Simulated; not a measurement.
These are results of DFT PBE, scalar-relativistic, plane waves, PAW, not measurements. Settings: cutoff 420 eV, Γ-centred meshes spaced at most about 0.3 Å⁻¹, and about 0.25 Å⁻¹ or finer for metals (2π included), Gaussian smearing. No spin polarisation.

All energies are static (0 K, no zero-point motion).

Compare these two cells of TiS2, each relaxed at this level.

A.

```
Ti S
1.0
     2.95938   -1.70883    0.00000
     2.95938    1.70883    0.00000
    -1.90311    0.00000    8.49835
Ti S
1 2
Direct
  0.00000 0.00000 0.00000
  0.38692 0.38692 0.16674
  0.61308 0.61308 0.83326
```

B.

```
Ti S
1.0
     3.41624    0.00000    0.00000
    -1.70812    2.95855    0.00000
     0.00000    0.00000    6.57375
Ti S
1 2
Direct
  0.00000 0.00000 0.00000
  0.33333 0.66667 0.21574
  0.66667 0.33333 0.78426
```

Task: Which is lower in energy, and by how much?

Result: They are level within the accuracy (3 meV/atom apart, with B the lower in these runs). A has space group C2/m (No. 12), 28.7 Å³/atom and a gap of 0.06 eV on its mesh; B has the cadmium iodide type, space group P-3m1 (No. 164), 22.1 Å³/atom and no gap. Counting S atoms around Ti (those within 1.25 times the shortest such distance or 1.15 times the sum of covalent radii), A and B both have Ti 6. Origin: A, reached from a Materials Project cell; B, reached from a cell as deposited in COD, among other starts.

The k mesh leaves some 4 meV/atom of noise in the energy of each metallic cell. No dispersion correction is applied, so the spacing and binding between layers, chains or molecules are poorly described (C2/m, P-3m1), and this can change margins and order among such cells. The zero gap of P-3m1 may come from the functional, which often closes small gaps.

The two cells contain essentially the same layer: edge-sharing TiS6 octahedra with nearly identical in-plane lattice and sulfur heights. They differ in how the layers are stacked and, above all, in their separation, 8.49835 Å in A against 6.57375 Å in B. The extra volume of A is therefore empty space between the sheets, not a different bonding pattern, and the near-degeneracy reflects unchanged Ti–S bonding and an almost flat interlayer energy curve. Real TiS2 is more compact than either cell, so A is probably a nearly decoupled stack rather than a competing polymorph; van der Waals attraction should favour closer packing.

In the formal ionic picture Ti is d0, with filled S 3p states below empty Ti 3d states. Closer sheets allow stronger overlap of sulfur orbitals across the gap, which broadens the bands and probably contributes to the band overlap in B. The small gap in A thus suggests an effect of layer separation, but does not establish that the slipped stacking itself makes TiS2 semiconducting.
